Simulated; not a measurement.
Input and command of a calculation (plane waves; scalar-relativistic PAW potentials unless the input names others):

```yaml
crystal:
  lattice:
    - [0.0, -1.56811763, 1.56811763]
    - [-1.56811763, 1.56811763, 0.0]
    - [-1.56891258, -1.56891258, -1.56891258]
  atoms:
    - { symbol: Zn, position: [0.6666666667, 0.3333333333, 0.1666666667] }
    - { symbol: Zn, position: [0.3333333333, 0.6666666667, 0.8333333333] }
    - { symbol: Zn, position: [0.0, 0.0, 0.5] }
    - { symbol: Cu, position: [0.0, 0.0, 0.0] }
    - { symbol: Cu, position: [0.6666666667, 0.3333333333, 0.6666666667] }
    - { symbol: Cu, position: [0.3333333333, 0.6666666667, 0.3333333333] }
basis:
  ecutwfc: 420
kpoints:
  mp_grid: { grid: [12, 12, 8] }
hamiltonian:
  xc: pbe
scf:
  occupations: { method: gaussian, width: 0.1 }
  max_iter: 75
output:
  forces: true
  eigenvalues: true
  stress: true
```

```bash
dft run input.yaml --threads 1 --pin off --max-ram 2560MiB --backend cpu --events-out ev --progress --plain --runs-dir out
```

Abridged log:
```
Basis set: ecut = 420 eV, 225 PW (Γ), exchange–correlation on 30×30×40 points (8 copies of the dense FFT grid, shifted against one another)
Bands: 56, of which v1, the nominal top of the filled ones, is band 47 counted from 1 (46 counted from 0)
Symmetry: 36 space group operations
k-points: 131 of 1152
SCF iter   1: F=—  HF=-29329.261815 eV  |F-HF|=—  |Δ(HF+E_count)|=         —  Δρ=2.67e0  dr2=4.18e2  ethr=1.77e-3  ⟨swp⟩=20.4  Hψ=73417  notcnv=0  defer=40
SCF iter   2: F=—  HF=-29203.698881 eV  |F-HF|=—  |Δ(HF+E_count)|=    1.26e2  Δρ=1.23e0  dr2=8.55e1  ethr=1.77e-3  ⟨swp⟩=12.1  Hψ=56773  notcnv=0  defer=490
SCF iter   3: F=—  HF=-29168.035634 eV  |F-HF|=—  |Δ(HF+E_count)|=    3.57e1  Δρ=4.14e-1  dr2=9.22e0  ethr=1.77e-3  ⟨swp⟩=10.2  Hψ=45664  notcnv=0  defer=508
SCF iter   4: F=—  HF=-29170.422762 eV  |F-HF|=—  |Δ(HF+E_count)|=    2.39e0  Δρ=1.67e-1  dr2=1.03e0  ethr=1.77e-3  ⟨swp⟩=12.9  Hψ=41780  notcnv=0  defer=541
SCF iter   5: F=—  HF=-29171.231732 eV  |F-HF|=—  |Δ(HF+E_count)|=   8.09e-1  Δρ=3.64e-2  dr2=4.99e-2  ethr=1.10e-3  ⟨swp⟩=7.9  Hψ=29484  notcnv=0  defer=507
SCF iter   6: F=—  HF=-29171.331019 eV  |F-HF|=—  |Δ(HF+E_count)|=   9.93e-2  Δρ=8.30e-3  dr2=1.93e-3  ethr=5.37e-5  ⟨swp⟩=7.3  Hψ=34287  notcnv=0  defer=512
SCF iter   7: F=—  HF=-29171.336262 eV  |F-HF|=—  |Δ(HF+E_count)|=   5.24e-3  Δρ=2.63e-3  dr2=3.19e-4  ethr=2.07e-6  ⟨swp⟩=7.4  Hψ=32848  notcnv=0  defer=500
SCF iter   8: F=—  HF=-29171.336282 eV  |F-HF|=—  |Δ(HF+E_count)|=   2.04e-5  Δρ=1.35e-4  dr2=4.84e-7  ethr=3.43e-7  ⟨swp⟩=5.4  Hψ=23686  notcnv=0  defer=499
SCF iter   9: F=—  HF=-29171.336375 eV  |F-HF|=—  |Δ(HF+E_count)|=   9.27e-5  Δρ=4.11e-5  dr2=5.82e-8  ethr=1.08e-10  ⟨swp⟩=64.0  Hψ=216258  notcnv=0
SCF iter  10: F=-29171.336375 eV  HF=-29171.336375 eV  |F-HF|=1.64e-10  |Δ(HF+E_count)|=   4.09e-8  Δρ=3.32e-6  dr2=4.09e-10  ethr=6.26e-11  ⟨swp⟩=13.6  Hψ=83106  notcnv=0
Error: refused after 10 iterations: one_centre_occupation = 2.47e0 (threshold 2.00e0); read on the Cu atom at site 5 (counted from 0), in its partial waves of l = 1. The loop had accepted its state. The figure is how many electrons the atom's PAW partial-wave expansion lays in one spin orbital inside its sphere. Of a state that the partial waves describe, at an atom whose sphere does not reach far into another's, it is at most what a level can hold: about one, and more with the corrected tetrahedra; the threshold leaves room over one. Most likely the run has filled a ghost state, a level that  ...
```

Q: The run was meant for a cell not far from equilibrium. Find the fault.

A: The fault is a lattice far too small (lattice vectors times 0.529). Setting it back cures it. The SCF loop closed, but the program refused the state that it reached. A reference run of the cell with lattice vectors 0.0000 -2.9633 2.9633; -2.9633 2.9633 0.0000; -2.9648 -2.9648 -2.9648 Å and the atoms in their places converged, and the end of its own relaxation has pressure 0.02 GPa, largest force 0.000 eV/Å, no gap on the mesh.

Time: 31 s on 1 thread of Arm Neoverse V1, on a shared host, peak memory 0.37 GiB.